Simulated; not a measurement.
Theory: DFT r2SCAN, scalar-relativistic, plane waves, PAW. All cells share a 500 eV cutoff and Γ-centred k meshes spaced at most 0.3 Å⁻¹ (0.19 for metals, 2π included).

All energies are static (0 K, no zero-point motion). Only the structures computed here compete, so a lower one can exist. The k mesh leaves about 4 meV/atom of noise in metals. No run is spin-polarised.

17 distinct structures were compared, and only named types are asked about.

Task: Which is lower for Zn, the samarium (9R) or the bcc structure, and by how much?

Result: The samarium (9R) structure, by 96 meV/atom. It takes 14.6 Å³/atom against 14.4.

Task: Which is lower for Zn, the hcp or the beta-tungsten (A15) structure, and by how much?

Result: The hcp structure, by 41 meV/atom. It takes 14.5 Å³/atom against 14.5.

Task: Which is lower for Zn, the dhcp or the simple hexagonal structure, and by how much?

Result: The dhcp structure, by 110 meV/atom. It takes 14.5 Å³/atom against 16.9.

Cost: 24 of the runs behind this (r2SCAN cell relaxation) took 7.6 s to 36 min of wall time each (median 2.9 min), on 1 to 4 threads (processor not recorded). The program was a development build.
